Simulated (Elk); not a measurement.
# P: levels along high-symmetry lines

```xyz
2
Lattice="2.4247 0.0000 0.0000 0.0000 2.4385 0.0000 -0.0203 0.0000 4.8524" Properties=species:S:1:pos:R:3 pbc="T T T"
P     2.4196    0.0000    1.2159
P    -0.0152    0.0000    3.6365
```

Atom numbers follow the list: P1, P2.

The conventional cell has a = 2.425 Å, b = 2.439 Å, c = 4.852 Å, α = 90.00°, β = 90.24°, γ = 90.00°. P (atom 1) has 6 P at 2.42 to 2.44 Å as nearest neighbours.

The cell is the one relaxed in the Materials Project (mp-53), not relaxed further here; entries there can be hypothetical.

Theory: DFT, PBE, all-electron APW+lo, Dirac cores, scalar-relativistic bands (Elk 11.2.3 with local patches).

Settings: a Γ-centred 13×13×7 k mesh, Fermi–Dirac smearing of 0.0544 eV, R·Kmax = 8 on the mean sphere radius, lmax = 10, no spin polarisation; Elk's stock basis has no local orbital for empty d or f shells, so empty levels can lie too high; no run of a second program bears this one out, and levels, gaps and moments can depend on Elk's basis and start.

Points in fractions of the reciprocal vectors of this cell: Γ (0, 0, 0), Z (0, 0.5, 0), D (0, 0.5, 0.5), B (0, 0, 0.5), A (-0.5, 0, 0.5), E (-0.5, 0.5, 0.5), C2 (-0.5, 0.5, 0). The path joins them by straight lines in the order Γ–Z–D–B–Γ–A–E–Z–C2; legs that retrace an earlier one aren't tabulated. Energies are in eV from the Fermi level.

Metal or insulator at this level of theory?

No gap opens: metallic or semimetallic.

Tabulate bands 3 to 8, counted from the lowest band of the run, along the path.


```tsv
k (1/Å)	point	band 3	band 4	band 5	band 6	band 7	band 8
0.00	Γ	-8.93	4.83	5.04	5.08	7.62	7.71
0.26		-8.73	1.94	5.22	5.26	5.30	7.93
0.52		-8.12	-1.65	1.93	5.76	5.80	8.07
0.77		-7.18	-4.88	-1.17	4.57	6.57	6.61
1.03		-7.56	-6.11	-3.86	1.98	7.45	7.49
1.29	Z	-7.66	-5.54	-5.45	0.90	7.88	7.92
1.50		-8.62	-5.88	-4.30	1.69	5.94	8.04
1.72		-8.35	-6.77	-2.14	3.09	3.65	8.40
1.94	D	-7.68	-7.64	0.32	0.38	6.31	6.34
2.19		-6.32	-6.28	-0.25	-0.19	7.38	7.40
2.45		-3.77	-3.73	-1.21	-1.16	7.69	7.72
2.71		-2.60	-2.55	-0.12	-0.08	6.88	6.92
2.97		-3.07	-3.02	3.27	3.31	6.35	6.39
3.22	B	-3.25	-3.20	5.93	5.97	6.17	6.21
3.44		-5.78	-0.36	5.34	5.58	6.71	6.95
3.66		-7.90	2.71	4.96	5.20	7.42	7.66
3.87	Γ	-8.93	4.83	5.04	5.08	7.62	7.71
4.11		-8.49	2.73	4.44	4.99	5.91	7.79
4.35		-7.33	-0.24	2.74	3.45	5.47	7.92
4.59		-5.69	-2.91	-0.44	2.60	6.24	8.03
4.84		-5.20	-4.23	-2.87	1.96	6.47	7.21
5.08		-6.99	-6.23	-1.30	1.39	5.76	8.19
5.32	A	-7.69	-7.66	0.42	0.48	6.31	6.34
5.58		-7.49	-7.45	0.55	0.61	6.53	6.56
5.83		-6.89	-6.86	0.72	0.77	4.27	4.32
6.09		-5.97	-5.93	-0.43	-0.38	3.28	3.34
6.35		-4.92	-4.89	-2.72	-2.68	3.36	3.39
6.61	E	-4.38	-4.34	-4.26	-4.23	2.30	2.34
6.85		-5.03	-4.25	-3.45	-2.78	2.69	2.92
7.09		-6.21	-4.67	-1.64	-1.18	1.80	4.30
7.33		-7.34	-5.07	-2.19	0.57	3.74	3.94
7.57		-7.98	-5.32	-3.77	2.32	3.11	6.65
7.81		-7.82	-5.43	-5.01	1.26	5.87	7.64
8.05	Z	-7.66	-5.54	-5.45	0.90	7.88	7.92
8.27		-7.50	-5.40	-5.31	1.06	5.95	8.01
8.48		-7.02	-4.99	-4.90	1.55	3.10	7.08
8.70		-6.22	-4.34	-4.25	0.36	2.33	4.55
8.92		-5.12	-3.53	-3.44	-2.13	2.15	3.35
9.13		-4.30	-3.73	-2.73	-2.64	-0.02	1.68
9.35	C2	-5.44	-2.41	-2.34	-2.26	-1.63	0.89
```

Timing: the Elk run behind this (2 atoms in its input) took 1.9 min (wall time) on one thread (processor not recorded). The command was `OMP_NUM_THREADS=1 elk`.
